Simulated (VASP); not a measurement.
Wanted: the native input for a VASP 6.6.1 run.

```
Task                   : single point
Functional             : PBE
Potentials or basis    : VASP PAW PBE potentials, release 64 (Zr_sv, O)
Cutoff                 : 520 eV
k mesh                 : 4 × 4 × 4
Occupations            : gaussian, width 0.05 eV
Spin                   : no spin polarisation
Dipole correction      : no
Further INCAR settings : ALGO = Normal; EDIFF = 1e-07; NBANDS = 29
```

The structure of Zr2O3 (a cell with a defect) (Cubic zirconia) lies in POSCAR:

```
Zr2O3
1.0
    0.0000000000      5.0700000000      5.0700000000
    2.5350000000      0.0000000000      2.5350000000
    2.5350000000      2.5350000000      0.0000000000
Zr O
2 3
Direct
    0.0188194280     -0.0049666667     -0.0050285996
    0.5042998028     -0.0082938856     -0.0080891519
    0.3718269231      0.7553027613      0.7552242604
    0.6232227811      0.2516684418      0.2516404339
    0.8984978304      0.6729554241      0.6729199211
```

One way to write it, as run:

INCAR

```
PREC = Accurate
ENCUT = 520
EDIFF = 1E-7
ISMEAR = 0
SIGMA = 0.05
LREAL = False
LASPH = True
NELM = 100
ALGO = Normal
ISIF = 2
LWAVE = False
LCHARG = False
GGA = PE
NBANDS = 29
```

KPOINTS

```
Automatic mesh
0
Gamma
  4 4 4
```

Potentials or basis: VASP PAW PBE potentials, release 64 (Zr_sv, O).

Launch:

```sh
$ cat potpaw_PBE.64/Zr_sv/POTCAR potpaw_PBE.64/O/POTCAR > POTCAR
$ mpirun -np 1 vasp_std > vasp.out
```

Results of the run:

```
Pressure               : 4.8 GPa
Largest force          : 1.102 eV/Å
Band gap on the k mesh : 0.57 eV, indirect (least direct gap 0.73 eV)
```

Caveat: the k mesh is coarse (spacing up to 0.54 Å⁻¹), so the values aren't converged.

Wall time 52 s on 1 thread of Intel(R) Xeon(R) 6975P-C (Granite Rapids) (shared host), peak memory 0.22 GiB.
